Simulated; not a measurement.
**SrMoO₄: reading a single point**

```
CELL_PARAMETERS angstrom
0.00000 5.38850 0.00000
5.38850 0.00000 0.00000
2.69425 2.69425 -6.00260
ATOMIC_POSITIONS crystal
Sr 0.87500 0.62500 0.75000
Sr 0.12500 0.37500 0.25000
Mo 0.37500 0.12500 0.75000
Mo 0.62500 0.87500 0.25000
O 0.15790 0.28060 0.91340
O 0.78060 0.92870 0.41340
O 0.42870 0.80600 0.91340
O 0.30600 0.65790 0.41340
O 0.84210 0.71940 0.08660
O 0.21940 0.07130 0.58660
O 0.57130 0.19400 0.08660
O 0.69400 0.34210 0.58660
```

Level: PBE, no spin polarisation; 420 eV; 5×5×5 Γ-centred mesh; fermi-dirac occupations (width 0.1 eV); the program, fixed geometry.

Problem. Is the cell too large or too small?

Solution. The pressure is 5.0 GPa (compression positive), so with the atoms held at these fractions the cell would first expand.

Problem. Metal or insulator? Give the gap.

Solution. The gap is 3.84 eV, direct at the points sampled. A semilocal functional usually gives too small a gap.

Problem. What do density and ELF say about some of the short contacts?

Solution. Mo–O at 1.77 Å: least valence density 1.52 e/Å³ and ELF 0.36 there. Sr–O at 2.57 Å: least valence density 0.20 e/Å³ and ELF 0.07 there, a closed-shell (ionic or weak) contact. Both are smooth PAW fields, read partly inside the augmentation spheres.

Problem. Which atom feels the largest force, and which way?

Solution. The largest is on O5 (and as large on other atoms): 0.53 eV/Å, components (0.40, -0.24, -0.26). It makes 175° with the line to a nearest neighbour, Mo3 at 1.77 Å, pointing away from it.

Origin: a database entry at a rescaled volume.

Cost: the run behind this (12 atoms in its input) took 1.8 min (wall time) on one thread of Arm Neoverse V2. Launch command: `dft run input.yaml --threads 1 --pin off --max-ram 2560MiB --backend cpu --events-out ev --progress --plain --runs-dir out`. The host was shared with other jobs. The program was a development build.
